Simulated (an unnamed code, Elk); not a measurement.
YbAs: Kohn–Sham core eigenvalues

```xyz
2
Lattice="0.0000 2.9851 2.9851 2.9851 0.0000 2.9851 2.9851 2.9851 0.0000" Properties=species:S:1:pos:R:3 pbc="T T T"
Yb    2.9851    2.9851    2.9851
As    0.0000    0.0000    0.0000
```

Atoms are numbered in the order listed.

The cell is the one relaxed in the Materials Project (mp-600), not relaxed further here; entries there can be hypothetical.

Semilocal functionals without a Hubbard term describe localised f shells poorly; where the shell is localised, the real material differs.

The calculation used DFT, PBE, all-electron APW+lo, Dirac cores, scalar-relativistic bands (Elk 11.2.3 with local patches).

Settings: a Γ-centred 10×10×10 k mesh, Fermi–Dirac smearing of 0.0272 eV, R·Kmax = 8 on the mean sphere radius, lmax = 10, no spin polarisation; the unnamed code's LAPW agrees with Elk's plain run of this crystal in finding no gap (where the two part, Elk's levels and gaps are left out).

Levels are Kohn–Sham eigenvalues in eV below the Fermi level. Cores are solved by the Dirac equation on point nuclei, without Breit or QED terms; the bands are scalar-relativistic. These are initial-state values: measured binding energies are usually larger (except deep s levels of the heaviest atoms), while splittings and shifts carry over better.

Yb1 (sphere radius 2.80 bohr, 68.24 e inside): 1s 61166.9, 2s 10355.1, 2p1/2 9875.6, 2p3/2 8828.5, 3s 2332.5, 3p1/2 2121.2, 3p3/2 1898.96, 3d3/2 1539.83, 3d5/2 1491.28, 4s 457.18, 4p1/2 371.69, 4p3/2 321.33, 4d3/2 180.85, 4d5/2 171.67
As2 (sphere radius 2.40 bohr, 31.52 e inside): 1s 11709.2, 2s 1479.53, 2p1/2 1321.11, 2p3/2 1284.55, 3s 183.64, 3p1/2 130.42, 3p3/2 125.40

(1) What are the spin–orbit splittings of the core shells of Yb1?

Results:

(1) 2p 1047.1 eV, 3p 222.2 eV, 3d 48.5 eV, 4p 50.4 eV, 4d 9.2 eV.

Wall time with 2 atoms in the input: unnamed code, 37 s, on one thread (processor not recorded). The unnamed code was a development build.
